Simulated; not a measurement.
## Mechanical response of RbLaS₂ (R-3m)

```yaml
crystal:
  lattice:
    - [2.13373, 1.23191, 7.54165]
    - [-2.13373, 1.23191, 7.54165]
    - [0.00000, -2.46382, 7.54165]
  atoms:
    - { symbol: Rb, position: [0.00000, 0.00000, 0.00000] }
    - { symbol: La, position: [0.50000, 0.50000, 0.50000] }
    - { symbol: S, position: [0.23303, 0.23303, 0.23303] }
    - { symbol: S, position: [0.76697, 0.76697, 0.76697] }
```

The conventional cell has a = 4.267 Å, b = 4.267 Å, c = 22.625 Å, α = 90.00°, β = 90.00°, γ = 120.00°. Around Rb (atom 1) lie 6 S at 3.35 Å. La (atom 2) is surrounded by 6 S at 2.89 Å. Around S (atom 3) lie 3 La at 2.89 Å.

Computed, not measured; unless marked otherwise by PBEsol, all-electron LAPW, scalar-relativistic. k mesh 6×6×6, strains of ±0.005, fixed occupations, basis error target 1 meV/atom. The cell was relaxed by PAW under this functional.

The cell is trigonal and carries a residual pressure of 0.01 GPa at this level. Each strain component that symmetry leaves independent is applied at ±0.005, the ions relax wherever a strain frees them, and the stress (tension positive, GPa) is read. Shears are engineering strains, γ = 2ε.

| strain | size | σxx | σyy | σzz | σyz | σxz | σxy |
| --- | --- | --- | --- | --- | --- | --- | --- |
| xx | -0.005 | -0.4164 | -0.1392 | -0.1266 | -0.0394 | 0.0000 | 0.0000 |
| xx | +0.005 | 0.3843 | 0.1130 | 0.1142 | 0.0359 | 0.0000 | 0.0000 |
| zz | -0.005 | -0.1352 | -0.1352 | -0.3110 | 0.0000 | 0.0000 | 0.0000 |
| zz | +0.005 | 0.1056 | 0.1056 | 0.2988 | 0.0000 | 0.0000 | 0.0000 |
| yz | -0.005 | -0.0500 | 0.0244 | -0.0056 | -0.1083 | 0.0000 | 0.0000 |
| yz | +0.005 | 0.0252 | -0.0509 | -0.0056 | 0.1107 | 0.0000 | 0.0000 |

A central difference gives one constant, for example C11 ≈ (0.3843 − (-0.4164))/(0.01) = 80.1 GPa; the program then imposes the crystal's symmetry on the whole matrix.

Task: What are the independent elastic constants?

Result: C11 = 80.1, C12 = 25.2, C13 = 24.1, C14 = 7.5, C33 = 61.0, C44 = 21.9 GPa.

Task: Is the crystal stable against homogeneous strain?

Result: The least eigenvalue of the 6×6 matrix is 16.6 GPa, so yes.

Task: What moduli does a random aggregate of grains have?

Result: Voigt and Reuss bounds: B from 40.2 to 40.9 and G from 21.9 to 24.1 GPa; their means are B = 40.5 and G = 23.0 GPa. Then E = 9BG/(3B + G) = 58.1 GPa, ν = (3B − 2G)/(6B + 2G) = 0.261 and B/G = 1.76, on the ductile side of Pugh's 1.75 (a rule of thumb, made for metals; it doesn't predict ductility here).

Task: With the density of 4.028 g/cm³, how fast does sound travel, and what Debye temperature follows?

Result: 

```
direction  slow (m/s)  middle (m/s)  fast (m/s)
        x        2033          2849        4459
        y        2280          2609        4485
        z        2332          2332        3891
```

The mean of v⁻³ over directions and branches gives v_m = 2631 m/s and θ_D = (ħ/k_B) v_m (6π²n)^(1/3) = 253 K, n being atoms per volume. Young's modulus spans 44 to 77 GPa over directions, and the universal anisotropy index is 0.51.

Task: How far do the constants move if PAW replaces LAPW in the same cell?

Result: 

```json
{"constant": "C11", "LAPW (GPa)": "80.1", "PAW (GPa)": "80.0", "difference": "-0.1"}
{"constant": "C12", "LAPW (GPa)": "25.2", "PAW (GPa)": "25.2", "difference": "0.0"}
{"constant": "C13", "LAPW (GPa)": "24.1", "PAW (GPa)": "24.1", "difference": "0.0"}
{"constant": "C14", "LAPW (GPa)": "7.5", "PAW (GPa)": "7.5", "difference": "0.0"}
{"constant": "C33", "LAPW (GPa)": "61.0", "PAW (GPa)": "60.9", "difference": "-0.1"}
{"constant": "C44", "LAPW (GPa)": "21.9", "PAW (GPa)": "21.8", "difference": "-0.1"}
```

Task: How far do the constants move if all-electron PAW (datasets made for the crystal) replaces LAPW in the same cell?

Result: 

```
constant  LAPW (GPa)  all-electron PAW (datasets made for the crystal) (GPa)  difference
     C11        80.1                                                    80.0        -0.1
     C12        25.2                                                    25.3         0.1
     C13        24.1                                                    24.1         0.0
     C14         7.5                                                     7.5         0.0
     C33        61.0                                                    60.9        -0.1
     C44        21.9                                                    21.8        -0.1
```

Keep in mind: the frozen-core PAW files of the compared runs were fitted under PBE, their cores solved anew for this functional.

Cost: 3 timed runs behind this (PBEsol elastic-constant; inputs of 4 atoms) took 1.7 to 9 min of wall time each, on 2 threads of Arm Neoverse V2. Launch command: `dft run input.yaml --threads 2 --pin off --max-ram 5120MiB --backend cpu --events-out ev --progress --plain --runs-dir out`. The hosts were shared with other jobs. The program was a development build.
